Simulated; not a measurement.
# ZrO2: the cost of one run

Computed with an electronic-structure code (DFT PBEsol, scalar-relativistic, plane waves, PAW, unless a step's input says otherwise).

17 further runs of the same task are left out: 17 set aside as unsound or not needed.

## Step 1: The system as given

The structure is orthorhombic, space group Pnma (No. 62). Conventional cell: a = 5.553 Å, b = 3.319 Å, c = 6.472 Å, α = 90.00°, β = 90.00°, γ = 90.00°. Around Zr (site symmetry m) lie 7 O at 2.13 to 2.29 Å. O (site symmetry m) is surrounded by 3 Zr at 2.17 to 2.29 Å. Around O (site symmetry m) lie 4 Zr at 2.13 to 2.16 Å.

Coordinates:

```
CELL_PARAMETERS angstrom
5.55254 0.00000 0.00000
0.00000 3.31917 0.00000
0.00000 0.00000 6.47164
ATOMIC_POSITIONS crystal
Zr 0.75326 0.25000 0.11103
Zr 0.24674 0.75000 0.88897
Zr 0.25326 0.25000 0.38897
Zr 0.74674 0.75000 0.61103
O 0.97570 0.75000 0.33886
O 0.02430 0.25000 0.66114
O 0.47570 0.75000 0.16114
O 0.52430 0.25000 0.83886
O 0.85995 0.75000 0.92544
O 0.14005 0.25000 0.07456
O 0.35995 0.75000 0.57456
O 0.64005 0.25000 0.42544
```

It goes back to an entry of the Materials Project, which need not be the stable form.

It is the result of an earlier relaxation at this level (volume 9.94 Å³/atom; gap on the mesh: 2.84 eV).

## Step 2: Plan of the line

Atoms count from 1 in the order of the input.

The energy is mapped over a free internal coordinate and the cell.

First coordinate, shift of O9 along [0 0 1], its symmetry partners moved as symmetry demands (measured in the relaxed cell): 7 values from −0.256 Å. Second coordinate, volume per atom at fixed shape: 7 values from 9.144 to 10.734 Å³.

Nothing else is relaxed (all other coordinates fixed). Energies count from the relaxed crystal. Points are written as (first, second).

## Step 3: Grid point (0.256 Å, 9.409 Å³)

input.yaml reads:

```yaml
crystal:
  lattice:
    - [5.4519875231, 0.0, 0.0]
    - [0.0, 3.2590621707, 0.0]
    - [0.0, 0.0, 6.3544390153]
  atoms:
    - { symbol: Zr, position: [0.7532561279, 0.25, 0.1110261119] }
    - { symbol: Zr, position: [0.2467438721, 0.75, 0.8889738881] }
    - { symbol: Zr, position: [0.2532561279, 0.25, 0.3889738881] }
    - { symbol: Zr, position: [0.7467438721, 0.75, 0.6110261119] }
    - { symbol: O, position: [0.9757016428, 0.75, 0.338857752] }
    - { symbol: O, position: [0.0242983572, 0.25, 0.661142248] }
    - { symbol: O, position: [0.4757016428, 0.75, 0.161142248] }
    - { symbol: O, position: [0.5242983572, 0.25, 0.838857752] }
    - { symbol: O, position: [0.8599453482, 0.75, 0.9650013805] }
    - { symbol: O, position: [0.1400546518, 0.25, 0.0349986195] }
    - { symbol: O, position: [0.3599453482, 0.75, 0.5349986195] }
    - { symbol: O, position: [0.6400546518, 0.25, 0.4650013805] }
basis:
  ecutwfc: 520.0
kpoints:
  mp_grid: { grid: [4, 8, 4] }
hamiltonian:
  xc: pbesol
  pseudopotentials: { kind: paw, paw: { folder: soft_1 } }
scf:
  occupations: { method: gaussian, width: 0.05 }
output:
  forces: true
  stress: true
  eigenvalues: true
```

On the command line:

```console
> dft run input.yaml --threads 4 --pin off --max-ram 8192MiB --backend cpu --events-out ev --progress --plain --runs-dir out
```

**Question.** How long does this run take on 4 threads of Arm Neoverse N1, shared host, and how much memory does it need?

About 15 s, with a peak of 0.69 GiB.
